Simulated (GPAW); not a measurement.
Runs of GPAW 26.7.0 on Na2S. It takes space group Fm-3m (No. 225, cubic). The conventional cell has a = 6.547 Å, b = 6.547 Å, c = 6.547 Å, α = 90.00°, β = 90.00°, γ = 90.00°. S (site symmetry m-3m) has 8 Na at 2.83 Å as nearest neighbours. Na (site symmetry -43m) is surrounded by 4 S at 2.83 Å. 

```tsv
task	level	potentials or basis	cell	k mesh	optimizer	fmax	max steps	target pressure	convergence	gap on the mesh (eV)	pressure (GPa)
relaxation of cell and atoms	PBEsol	PAW data sets generated in the run's folder for this functional, pw	relaxed to 20 GPa	7 × 7 × 7	BFGS	0.02 eV/Å	60	20 GPa	density=1e-05 forces=0.0001	3.66	19.8
relaxation of cell and atoms	PBEsol	PAW data sets generated in the run's folder for this functional, pw	relaxed	7 × 7 × 7	BFGS	0.02 eV/Å	60	-	density=1e-05 forces=0.0001	2.42	0.0
relaxation of cell and atoms	PBEsol	PAW data sets generated in the run's folder for this functional, pw	relaxed to 2 GPa	7 × 7 × 7	BFGS	0.02 eV/Å	60	2 GPa	density=1e-05 forces=0.0001	(a)	2.0
band structure	LDA	the program's PAW data sets (release 1.2.1) made for this functional, pw	as given	7 × 7 × 7	-	-	-	-	-	2.24	-2.1
relaxation of cell and atoms	PBEsol	PAW data sets generated in the run's folder for this functional, pw	relaxed to 30 GPa	7 × 7 × 7	BFGS	0.02 eV/Å	60	30 GPa	density=1e-05 forces=0.0001	3.81	30.0
band structure	PBEsol	PAW data sets generated in the run's folder for this functional, pw	as given	7 × 7 × 7	-	-	-	-	-	2.36	(b)
single point	TB-mBJ	GPAW PAW data sets for LDA (gpaw-data 1.2.1), pw	as given	8 × 8 × 8	-	-	-	-	-	4.66	-
relaxation of cell and atoms	PBEsol	PAW data sets generated in the run's folder for this functional, pw	relaxed to 10 GPa	7 × 7 × 7	BFGS	0.02 eV/Å	60	10 GPa	density=1e-05 forces=0.0001	3.18	10.1
relaxation of cell and atoms	PBEsol	PAW data sets generated in the run's folder for this functional, pw	relaxed to 5 GPa	7 × 7 × 7	BFGS	0.02 eV/Å	60	5 GPa	density=1e-05 forces=0.0001	2.85	4.9
```

Alike in all rows: no spin polarisation; cutoff (eV) 800; smearing fermi-dirac 0.05 eV.

**Question.** Fill in the values left out.

**Answer.** (a) 2.62; (b) -0.5.

Caveats: the real-space grid changes only in steps as the cell moves (some runs); an odd mesh through Γ misses points on the zone boundary, where band edges often lie (some runs); a model potential gives levels but no total energy (some runs); the PAW data sets were made with another functional, which shifts forces and pressure a little (some runs).

Wall-clock times with 3 atoms in the input: PBEsol cell relaxation (6 runs), 52 s to 1.7 min each; LDA band structure, 85 s; PBEsol band structure, 87 s; TB-mBJ single point, 1.9 min. They ran on one thread of various Arm Neoverse and Intel Xeon processors. This isn't a like-for-like benchmark. The hosts were shared with other jobs.
